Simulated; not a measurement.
# SrGaSnH: stiffness from a series of strains

```
CELL_PARAMETERS angstrom
4.48290 0.00000 0.00000
-2.24145 3.88231 0.00000
0.00000 0.00000 5.19120
ATOMIC_POSITIONS crystal
Sr 0.00000 0.00000 0.00000
Ga 0.66667 0.33333 0.60060
Sn 0.33333 0.66667 0.45210
H 0.66667 0.33333 0.93660
```

Atoms are numbered in the order listed.

The cell comes from COD entry 4124022, which wasn't checked; take it as a given geometry.

Spin–orbit coupling is left out, though it moves levels of the heavy atoms by tenths of an eV or more.

The calculation used an electronic-structure code, DFT, LDA, all-electron LAPW, scalar-relativistic.

Settings: a Γ-centred 7×7×5 k mesh, Fermi–Dirac smearing of 0.03 eV, basis error target 1 meV/atom, no spin polarisation.

The strain is applied along the Cartesian axes of the cell as listed (the other components stay zero). Fractional coordinates are held (clamped ions).

σ is the change of stress from the unstrained cell, whose pressure is -3.96 GPa (positive in compression); in σ tension is positive, so slopes are stress–strain coefficients at that pressure.

Only quantities that a quadratic follows smoothly over the whole series are listed; rougher ones are left out.

| εxx = εyy | σzz (GPa) | σxx (GPa) |
| --- | --- | --- |
| -0.0200 | -0.49 | -2.49 |
| -0.0100 | -0.23 | -1.17 |
| 0.0000 | 0.00 | 0.00 |
| 0.0200 | 0.36 | 1.93 |

**Question.** Fit the series and read off the stiffness at zero strain.

**Answer.** Least-squares fits y = p0 + p1 x + p2 x² to the rows give σzz (GPa): p1 = 21.3, p2 = -160; σxx (GPa): p1 = 110, p2 = -700. So C13 + C23 = 21 GPa and C11 + C12 = 110 GPa, for these axes.

**Question.** One run, at εxx = εyy = 0.0100, is withheld. Predict its row.

**Answer.** The fits give 0.20, 1.04; the run gave 0.19, 1.03.

Cost: 5 timed runs behind this (inputs of 4 atoms) took 50 to 62 s of wall time each (median 56 s), on one thread of Intel Xeon 6975P-C (Granite Rapids). Launch command: `dft run input.yaml --threads 1 --pin off --max-ram 4096MiB --backend cpu --events-out ev --progress --plain --runs-dir out`. The hosts were shared, so the times are rough. The program was a development build.
